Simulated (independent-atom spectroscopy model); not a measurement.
## LuBO₃: neutron scattering length density

Material: LuBO₃, density 6.867 g/cm³ (from a cell in the Crystallography Open Database). Calculated from tabulated bound coherent scattering lengths (real part) and cross sections, with absorption scaled as 1/v; nuclear scattering only. The compound holds a resonant absorber, so the scattering length and the 1/v rule are uncertain.

Wavelength 1.54 Å.

```
Scattering length density                                : 5.29 × 10⁻⁶ Å⁻²
Absorption coefficient                                   : 12.7 cm⁻¹
Incoherent coefficient                                   : 0.0425 cm⁻¹
N × coherent cross section (no crystal structure)        : 0.403 cm⁻¹
1/e length, absorption and incoherent                    : 0.782 mm
X-ray scattering length density at Cu Kα (rₑNΣf₁, Henke) : 46.6 × 10⁻⁶ Å⁻²
```
